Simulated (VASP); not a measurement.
K2PtC2 (strained database structure): a PBE single-point calculation in VASP

INCAR

```
ISMEAR = -1
PREC = Accurate
ENCUT = 520
NELM = 120
LREAL = .FALSE.
GGA = PE
LCHARG = .TRUE.
IBRION = -1
LWAVE = .FALSE.
LASPH = .TRUE.
SIGMA = 0.02
EDIFF = 1E-7
ISIF = 2
LELF = .TRUE.
NSW = 0
NBANDS = 26
```

KPOINTS

```
KPOINTS created by Atomic Simulation Environment
0
Gamma
6 6 6
0 0 0
```

KPOINTS_OPT

```
special points
7
Reciprocal
0.0000000000 0.0000000000 0.0000000000 1
0.5000000000 0.0000000000 0.0000000000 1
0.3333333333 0.3333333333 0.0000000000 1
0.0000000000 0.0000000000 0.5000000000 1
0.5000000000 0.0000000000 0.5000000000 1
0.3333333333 0.3333333333 0.5000000000 1
0.0000000000 0.5000000000 0.5000000000 1
```

POSCAR

```
K  Pt C
 1.0000000000000000
     5.1219303753433216    0.0000000000288676    0.0000000000000000
    -2.5609651876966608    4.4357218214480474    0.0000000000000000
     0.0000000000000000    0.0000000000000000    5.3071595072999997
 K   Pt  C
   2   1   2
Cartesian
 -0.0000000000166669  2.9571478809749876  4.1090710961449517
  2.5609651876633279  1.4785739405019271  1.1980884111550485
 -0.0000000000000000 -0.0000000000000000  2.6535797536499999
 -0.0000000000000000 -0.0000000000000000  4.6717016046563078
 -0.0000000000000000  0.0000000000000000  0.6354579026436921
```

VASP ran with the recommended PBE PAW datasets (36 valence electrons in the cell).

Command

```
mpirun -np 1 vasp_std
```

OSZICAR

```
N       E                     dE             d eps       ncg     rms          rms(c)
DAV:   1     0.222097670311E+03    0.22210E+03   -0.16399E+04  1768   0.123E+03
DAV:   2    -0.140929903817E+02   -0.23619E+03   -0.22700E+03  2090   0.322E+02
DAV:   3    -0.305520577149E+02   -0.16459E+02   -0.16306E+02  2922   0.706E+01
DAV:   4    -0.310770482682E+02   -0.52499E+00   -0.52362E+00  2492   0.120E+01
DAV:   5    -0.310941181222E+02   -0.17070E-01   -0.17067E-01  2550   0.159E+00    0.146E+01
DAV:   6    -0.274789593148E+02    0.36152E+01   -0.88948E+00  2144   0.158E+01    0.629E+00
DAV:   7    -0.271284451650E+02    0.35051E+00   -0.30311E+00  2318   0.838E+00    0.459E+00
DAV:   8    -0.271049119370E+02    0.23533E-01   -0.27774E-01  2780   0.248E+00    0.226E+00
DAV:   9    -0.271045615710E+02    0.35037E-03   -0.53004E-02  1992   0.148E+00    0.344E-01
DAV:  10    -0.271070779926E+02   -0.25164E-02   -0.65815E-03  2288   0.467E-01    0.144E-01
DAV:  11    -0.271084373560E+02   -0.13594E-02   -0.19322E-03  1862   0.240E-01    0.337E-02
DAV:  12    -0.271086398182E+02   -0.20246E-03   -0.29180E-04  2284   0.825E-02    0.176E-02
DAV:  13    -0.271086781902E+02   -0.38372E-04   -0.46069E-05  1984   0.342E-02    0.952E-03
DAV:  14    -0.271086837745E+02   -0.55843E-05   -0.11092E-05  2166   0.165E-02    0.176E-03
DAV:  15    -0.271086840884E+02   -0.31387E-06   -0.95144E-07  2320   0.481E-03    0.110E-03
DAV:  16    -0.271086841561E+02   -0.67704E-07   -0.10987E-07  1806   0.206E-03
   1 F= -.27108684E+02 E0= -.27108684E+02  d E =-.217106E-10
       N       E                     dE             ncg
DAV:   1     0.177849629615E+04   -0.60335E+04      364
DAV:   2     0.197308929136E+03   -0.15812E+04      418
DAV:   3     0.861941265552E+02   -0.11111E+03      584
DAV:   4     0.819277350326E+02   -0.42664E+01      544
DAV:   5     0.817839598409E+02   -0.14378E+00      506
DAV:   6     0.817813149427E+02   -0.26449E-02      544
DAV:   7     0.817812657467E+02   -0.49196E-04      526
DAV:   8     0.817812643011E+02   -0.14456E-05      558
DAV:   9     0.817812642697E+02   -0.31417E-07      362
```

From OUTCAR

```
k-points           NKPTS =     34   k-points in BZ     NKDIM =     34   number of bands    NBANDS=     26

   NELECT =      36.0000    total number of electrons

   dimension x,y,z NGX =    40 NGY =   40 NGZ =   40
   dimension x,y,z NGXF=    80 NGYF=   80 NGZF=   80

  energy-cutoff  :      520.00
  volume of cell :      120.58
      direct lattice vectors                 reciprocal lattice vectors
     5.121930375  0.000000000  0.000000000     0.195238890  0.112721226  0.000000000
    -2.560965188  4.435721821  0.000000000    -0.000000000  0.225442451  0.000000000
     0.000000000  0.000000000  5.307159507     0.000000000  0.000000000  0.188424712

 k-points in reciprocal lattice and weights: KPOINTS created by Atomic Simulation Env
   0.00000000  0.00000000  0.00000000       0.005
   0.16666667  0.00000000  0.00000000       0.028
   0.33333333  0.00000000  0.00000000       0.028
   0.50000000  0.00000000  0.00000000       0.014
   0.16666667  0.16666667  0.00000000       0.028
   0.33333333  0.16666667  0.00000000       0.056
   0.33333333  0.33333333  0.00000000       0.009
   0.00000000  0.00000000  0.16666667       0.009
   ...

 E-fermi :   1.8224

 k-point     1 :       0.0000    0.0000    0.0000
  band No.  band energies     occupation
      1     -28.7376      2.00000
      2     -28.6964      2.00000
      3     -12.5139      2.00000
      4     -12.2728      2.00000
      5     -12.2728      2.00000
      6     -12.1879      2.00000
      7     -12.1575      2.00000
      8     -12.1575      2.00000
      9     -12.0064      2.00000
     10      -4.6420      2.00000
     11      -3.8677      2.00000
     12      -1.3287      2.00000
     13      -1.3287      2.00000
     14      -0.8270      2.00000
     15      -0.8270      2.00000
     16      -0.7852      2.00000
     17       0.1374      2.00000
     18       0.1374      2.00000
     19       5.1982      0.00000
     20       5.7331      0.00000
     21       6.7011      0.00000
     22       6.7011      0.00000
     23       6.7625      0.00000
     24       6.7625      0.00000
     25       7.6898      0.00000
     26       7.7622      0.00000

 k-point     2 :       0.1667    0.0000    0.0000
  band No.  band energies     occupation
      1     -28.7348      2.00000
      2     -28.6986      2.00000
      3     -12.5382      2.00000
      4     -12.3122      2.00000
      5     -12.2825      2.00000
      6     -12.2360      2.00000
      7     -12.1963      2.00000
      8     -12.1522      2.00000
      9     -11.8581      2.00000
     10      -4.6292      2.00000
     11      -3.8380      2.00000
     12      -1.4728      2.00000
     13      -1.3085      2.00000
     14      -0.8443      2.00000
     15      -0.8147      2.00000
     16      -0.5372      2.00000
     17       0.1243      2.00000
     18       0.1654      2.00000
     19       4.7206      0.00000
     20       5.5001      0.00000
     21       6.3453      0.00000
     22       6.7577      0.00000
     23       6.8680      0.00000
     24       7.2821      0.00000
     25       7.5251      0.00000
     26       7.9282      0.00000

 k-point     3 :       0.3333    0.0000    0.0000
  band No.  band energies     occupation
      1     -28.7278      2.00000
      2     -28.7044      2.00000
      3     -12.6377      2.00000
      4     -12.3480      2.00000
      5     -12.2998      2.00000
      6     -12.2363      2.00000
      7     -12.2017      2.00000
      8     -12.1437      2.00000
      9     -11.7230      2.00000
     10      -4.6040      2.00000
     11      -3.7782      2.00000
     12      -1.6013      2.00000
     13      -1.2674      2.00000
     14      -0.8776      2.00000
     15      -0.7905      2.00000
     16      -0.2075      2.00000
     17       0.1251      2.00000
     18       0.2228      2.00000
     19       3.9977      0.00000
     20       5.2360      0.00000
     21       5.9101      0.00000
     22       6.8618      0.00000
     23       7.1412      0.00000
     24       7.3612      0.00000
     25       7.3932      0.00000
     26       8.1236      0.00000

 k-point     4 :       0.5000    0.0000    0.0000
  band No.  band energies     occupation
      1     -28.7224      2.00000
      2     -28.7092      2.00000
      3     -12.6938      2.00000
      4     -12.3365      2.00000
      5     -12.3076      2.00000
      6     -12.2494      2.00000
      7     -12.1922      2.00000
      8     -12.1403      2.00000
      9     -11.6780      2.00000
     10      -4.5917      2.00000
     11      -3.7482      2.00000
     12      -1.6305      2.00000
     13      -1.2464      2.00000
     14      -0.8938      2.00000
     15      -0.7785      2.00000
     16      -0.1280      2.00000
     17       0.1904      2.00000
     18       0.2522      2.00000
     19       3.6900      0.00000
     20       5.1293      0.00000
     21       5.7420      0.00000
     22       6.7322      0.00000
     23       7.2558      0.00000
     24       7.3443      0.00000
     25       7.4204      0.00000
     26       8.0224      0.00000

 k-point     5 :       0.1667    0.1667    0.0000
  band No.  band energies     occupation
      1     -28.7299      2.00000
      2     -28.7026      2.00000
      3     -12.6119      2.00000
      4     -12.3504      2.00000
      5     -12.2892      2.00000
      6     -12.2265      2.00000
      7     -12.2110      2.00000
      8     -12.1465      2.00000
      9     -11.7509      2.00000
     10      -4.6103      2.00000
     11      -3.7929      2.00000
     12      -1.5653      2.00000
     13      -1.2977      2.00000
     14      -0.8617      2.00000
     15      -0.8024      2.00000
     16      -0.2618      2.00000
     17       0.1036      2.00000
     18       0.2098      2.00000
     19       4.2016      0.00000
     20       5.1979      0.00000
     21       6.0958      0.00000
     22       6.8981      0.00000
     23       7.0410      0.00000
     24       7.3097      0.00000
     25       7.3789      0.00000
     26       8.0625      0.00000

 k-point     6 :       0.3333    0.1667    0.0000
  band No.  band energies     occupation
      1     -28.7225      2.00000
      2     -28.7091      2.00000
      3     -12.6994      2.00000
      4     -12.3365      2.00000
      5     -12.3014      2.00000
      6     -12.2336      2.00000
      7     -12.2026      2.00000
      8     -12.1424      2.00000
      9     -11.6822      2.00000
     10      -4.5922      2.00000
     11      -3.7470      2.00000
     12      -1.5837      2.00000
     13      -1.3129      2.00000
     14      -0.8703      2.00000
     15      -0.7945      2.00000
     16      -0.0594      2.00000
     17       0.1374      2.00000
     18       0.2346      2.00000
     19       3.8451      0.00000
     20       4.7927      0.00000
     21       5.9992      0.00000
     22       6.8612      0.00000
     23       6.9701      0.00000
     24       7.1944      0.00000
     25       7.4294      0.00000
     26       8.1704      0.00000

 k-point     7 :       0.3333    0.3333    0.0000
  band No.  band energies     occupation
      1     -28.7157      2.00000
      2     -28.7157      2.00000
      3     -12.7322      2.00000
      4     -12.3146      2.00000
      5     -12.3146      2.00000
      6     -12.2151      2.00000
      7     -12.2151      2.00000
      8     -12.1428      2.00000
      9     -11.6678      2.00000
     10      -4.5869      2.00000
     11      -3.7306      2.00000
     12      -1.4583      2.00000
     13      -1.4583      2.00000
     14      -0.8293      2.00000
     15      -0.8293      2.00000
     16       0.0832      2.00000
     17       0.1541      2.00000
     18       0.1541      2.00000
     19       4.1481      0.00000
     20       4.1481      0.00000
     21       6.4247      0.00000
     22       6.4247      0.00000
     23       6.8306      0.00000
     24       7.3141      0.00000
     25       7.3141      0.00000
     26       8.2348      0.00000

 k-point     8 :       0.0000    0.0000    0.1667
  band No.  band energies     occupation
      1     -28.7354      2.00000
      2     -28.6984      2.00000
      3     -12.4995      2.00000
      4     -12.2658      2.00000
      5     -12.2658      2.00000
      6     -12.2159      2.00000
      7     -12.1642      2.00000
      8     -12.1642      2.00000
      9     -11.9562      2.00000
     10      -5.4854      2.00000
     11      -2.8728      2.00000
     12      -1.7897      2.00000
     13      -1.7897      2.00000
     14      -0.7445      2.00000
     15      -0.1574      2.00000
     16      -0.1574      2.00000
     17       0.1382      2.00000
     18       0.1382      2.00000
     19       5.0696      0.00000
     20       5.5203      0.00000
     21       5.5203      0.00000
     22       6.0531      0.00000
     23       7.4685      0.00000
     24       7.5695      0.00000
     25       7.5696      0.00000
     26       7.8932      0.00000

 ...

  Total        0.6104778      0.6104778     -2.6691459     -0.0000000     -0.0000000      0.0000000
  in kB        8.1118577      8.1118577    -35.4668640     -0.0000000     -0.0000000      0.0000000
  external PRESSURE =      -6.4143828 kB  Pullay stress =       0.0000000 kB

 POSITION                                       TOTAL-FORCE (eV/Angst)
 -----------------------------------------------------------------------------------
     -0.00000      2.95715      4.10907        -0.000000     -0.000000     -0.005832
      2.56097      1.47857      1.19809        -0.000000      0.000000      0.005832
      0.00000      0.00000      2.65358         0.000000     -0.000000      0.000000
      0.00000      0.00000      4.67170         0.000000     -0.000000     -0.666754
      0.00000      0.00000      0.63546         0.000000      0.000000      0.666754
 -----------------------------------------------------------------------------------
    total drift:                               -0.000000     -0.000000     -0.000000

  FREE ENERGIE OF THE ION-ELECTRON SYSTEM (eV)
  ---------------------------------------------------
  free  energy   TOTEN  =       -27.1086841561 eV

  energy  without entropy=      -27.1086841560  energy(sigma->0) =      -27.10868416
```

```yaml
gap_between_bands_v_and_c: 1.12 eV
least_direct_gap: 1.16 eV
pressure: -0.6 GPa
largest_force: 0.67 eV/Å
```

Band v is the last that the valence electrons fill when counted band by band, and c is the next.

The run took about 1.8 min on one core of a shared host (Intel Xeon Platinum 8488C) and held 0.33 GiB at most.
